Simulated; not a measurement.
**Bands of BaSi₂**

```yaml
crystal:
  lattice:
    - [4.04700, 0.00000, 0.00000]
    - [-2.02350, 3.50480, 0.00000]
    - [0.00000, 0.00000, 5.33000]
  atoms:
    - { symbol: Ba, position: [0.00000, 0.00000, 0.00000] }
    - { symbol: Si, position: [0.33333, 0.66667, 0.43200] }
    - { symbol: Si, position: [0.66667, 0.33333, 0.56800] }
```

Atoms are numbered in the order listed.

The cell is COD entry 1527353, as deposited and not checked against the literature; nothing was relaxed.

Spin–orbit coupling is left out, though it moves levels of the heavy atoms by tenths of an eV or more.

The calculation used an electronic-structure code, DFT, PBE, all-electron LAPW, scalar-relativistic.

Settings: a Γ-centred 12×12×8 k mesh, Fermi–Dirac smearing of 0.08 eV, basis error target 1 meV/atom, no spin polarisation.

Points in fractions of the reciprocal vectors of this cell: Γ (0, 0, 0), M (0.5, 0, 0), K (0.333, 0.333, 0), A (0, 0, 0.5), L (0.5, 0, 0.5), H (0.333, 0.333, 0.5). The path joins them by straight lines in the order Γ–M–K–Γ–A–L–H–A–L; legs that retrace an earlier one aren't tabulated. Energies are in eV from the Fermi level.

**Question.** Is there a gap?

**Answer.** none: bands cross the Fermi level, a metal.

**Question.** List the levels between -8 and 2 eV at the symmetry points.

**Answer.** 
Γ: -2.99, -1.73 (×2), -1.17, 0.38
M: -7.47, -3.20, -2.71, -0.70, -0.15, 1.29
K: -7.75 (×2), -4.76, -2.18 (×2)
A: -4.73, -1.51 (×2), 0.44, 0.90 (×2), 1.28, 1.83
L: -6.92, -3.10, -2.14, -1.75, 0.60
H: -3.98, -1.41 (×2), 1.84

The run behind this (3 atoms in its input) took 51 s of wall time on one thread (processor not recorded). The program was a development build.
